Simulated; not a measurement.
Na₃Hg: what symmetry allows forces and stress to be

```
Na Hg
1.0
     2.81549    1.31102    4.16901
    -2.61454    1.50950    3.97629
     0.27236   -3.09381    4.16902
Na Hg
3 1
Direct
  0.50396 0.49476 0.50396
  0.24591 0.25957 0.24591
  0.74750 0.75038 0.74750
  0.00263 0.99529 0.00263
```

These are results of DFT PBEsol, scalar-relativistic, plane waves, PAW, not measurements.

Plane waves to 420 eV, a k mesh through Γ of 8×8×8 on the computed 4-atom cell and Gaussian smearing (0.10 eV); no spin polarisation.

This distorted cell has space group Cm, with 2 operations.

Task: Without a calculation: in which directions can each atom feel a force?

Result: A force must be left unchanged by every operation that keeps its atom in place, so it lies in the space that those operations leave fixed. Atoms that the group maps onto each other feel forces of one size.
| atom | site symmetry | operations at the site | equivalent to atom | allowed force (Cartesian) |
| --- | --- | --- | --- | --- |
| Na1 | m | 2 | 1 | in the plane normal to (0.50, 0.87, 0.00) |
| Na2 | m | 2 | 2 | in the plane normal to (0.50, 0.87, 0.00) |
| Na3 | m | 2 | 3 | in the plane normal to (0.50, 0.87, 0.00) |
| Hg4 | m | 2 | 4 | in the plane normal to (0.50, 0.87, 0.00) |

That leaves 8 independent force components of 12, tied by 2 conditions that the forces sum to zero, so 6 remain. A relaxation in this cell that keeps the symmetry moves the atoms in these directions alone.

Task: And the stress tensor?

Result: It must be invariant under the point group, which leaves 4 independent components. Linear relations between components hold in this frame.

Task: Do the computed values obey this?

Result: Yes. Forces (eV/Å):
```
Na1 -0.061  0.035 -0.046
Na2  0.095 -0.055 -0.017
Na3  0.019 -0.011  0.091
Hg4 -0.053  0.031 -0.028
```

Stress (GPa, compression positive, xx yy zz yz xz xy): 0.91 1.20 2.95 -0.13 0.23 0.25. The program imposes the same operations on density, forces and stress, so this confirms the analysis and is no independent test of the calculation.

Spin–orbit coupling is left out, which can shift energies with elements as heavy as these.

Time and hardware: the PBEsol single point behind this (4 atoms in its input) took 13 s on one thread (processor not recorded). The program was a development build.
